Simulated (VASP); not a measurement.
Set up this calculation in VASP 6.6.1, as the native input.

```
Task                   : single point
Functional             : PBE
Potentials or basis    : VASP PAW PBE potentials, release 64 (Ni, H)
Cutoff                 : 520 eV
k mesh                 : 16 × 16 × 12
Occupations            : gaussian, width 0.1 eV
Spin                   : no spin polarisation
Dipole correction      : no
Further INCAR settings : ALGO = Normal; EDIFF = 1e-06; NBANDS = 19
```

The structure of NiH lies in POSCAR:

```
NiH
1.0
    1.8889082603      1.8889082603      0.0000000000
   -1.8889082603      1.8889082603      0.0000000000
    0.0000000000      0.0000000000      3.6586060664
Ni H
2 2
Direct
    0.0000000000      0.0000000000      0.0000000000
    0.5000000000      0.5000000000      0.5000000000
    0.5000000000      0.5000000000      0.0000000000
    0.0000000000      0.0000000000      0.5000000000
```

The cell comes from a database or a generator and needn't be the stable form of this composition.

The cell isn't the ideal one: biaxial strain in the a-b plane, c and atoms relaxed: +1.5 %.

These files were run (other wordings do the same):

INCAR

```
SYSTEM = NiH
ALGO = Normal
EDIFF = 1E-6
ENCUT = 520
GGA = PE
ISIF = 2
ISMEAR = 0
LASPH = .True.
LCHARG = .False.
LREAL = .False.
LWAVE = .False.
NBANDS = 19
NELM = 100
PREC = Accurate
SIGMA = 0.1
```

KPOINTS

```
k-points
0
Gamma
  16 16 12
  0 0 0
```

Potentials or basis: VASP PAW PBE potentials, release 64 (Ni, H).

The run is started by

```bash
$ cat potpaw_PBE.64/Ni/POTCAR potpaw_PBE.64/H/POTCAR > POTCAR
$ mpirun -np 1 vasp_std > vasp.out
```

It gave:

```
Pressure               : -2.2 GPa
Band gap on the k mesh : none (metal or under the smearing width)
```

Wall time 89 s on 1 thread of Intel(R) Xeon(R) Platinum 8375C CPU @ 2.90GHz (Ice Lake) (shared host), peak memory 0.24 GiB.
